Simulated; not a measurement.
Cs2SnAu2S4 — ³³S NMR of the central transition

Cell: a COD entry.

Space group Fddd:1 (No. 70); a = 6.1430, b = 14.2960, c = 24.5780 Å.

| site | Wyckoff | site symmetry | x | y | z |
| --- | --- | --- | --- | --- | --- |
| Cs | 16g | ..2 | 0.2500 | 0.2500 | 0.4322 |
| Sn | 8a | 222 | 0.0000 | 0.0000 | 0.0000 |
| S | 32h | 1 | 0.2091 | 0.6015 | 0.4414 |
| Au | 16g | ..2 | 0.7500 | 0.7500 | 0.8137 |

One atom of each set is listed; the run and its k-mesh use a cell of 18 atoms with edges of 14.22, 12.67, 7.78 Å.

Computed with an electronic-structure code: DFT, PBE, plane waves and PAW, scalar-relativistic, 420 eV cutoff, Γ-centred 5×5×5 k-points, Fermi–Dirac smearing 0.02 eV.

³³S has I = 3/2 and Q = -69.40 mb (Pyykkö 2018); at 16.4 T its Larmor frequency is ν₀ = 53.7 MHz. Only the quadrupole interaction is simulated: positions count from each site's isotropic chemical shift, and shift anisotropy, dipolar and J coupling are left out.

**Question.** Simulate the second-order pattern (static powder, Gaussian broadening 100 kHz) of site S (1 Au at 2.31 Å, 1 Sn at 2.42 Å, angle 94°).

**Answer.** The calculation gives C_Q = 22.9 MHz and η = 0.56, so ν_Q = 11.4 MHz and the centre of gravity lies at -5016 ppm (-269 kHz).

(offset (kHz), height): (-1390.2, 0), (-1334.9, 2), (-1279.5, 15), (-1224.2, 32), (-1168.9, 40), (-1113.6, 42), (-1058.2, 43), (-1002.9, 44), (-947.6, 46), (-892.2, 48), (-836.9, 50), (-781.6, 52), (-726.3, 55), (-670.9, 58), (-615.6, 61), (-560.3, 66), (-504.9, 72), (-449.6, 82), (-394.3, 96), (-339.0, 99), (-283.6, 88), (-228.3, 79), (-173.0, 75), (-117.6, 74), (-62.3, 73), (-7.0, 73), (48.3, 69), (103.7, 66), (159.0, 71), (214.3, 87), (269.7, 100), (325.0, 78), (380.3, 53), (435.7, 44), (491.0, 41), (546.3, 37), (601.6, 30), (657.0, 13), (712.3, 2), (767.6, 0)

At S V_zz stands upright on the plane of its two bonds (within 3°).

With ν_Q/ν₀ up to 0.21, terms beyond second order are no longer negligible.

The largest force is 0.4 eV/Å, so the atoms aren't at the calculated equilibrium and relaxing them would move these values. Without spin–orbit coupling the gradients at and beside Au can be off by some per cent, at some sites by more.

Cost: the run behind this (18 atoms in its input) took 2.1 min on one thread of Intel Xeon Platinum 8488C (Sapphire Rapids). Command: `dft run input.yaml --threads 1 --pin off --max-ram 3072MiB --backend cpu --events-out ev --progress --plain --runs-dir out`. The host was shared with other jobs. The program was a development build.
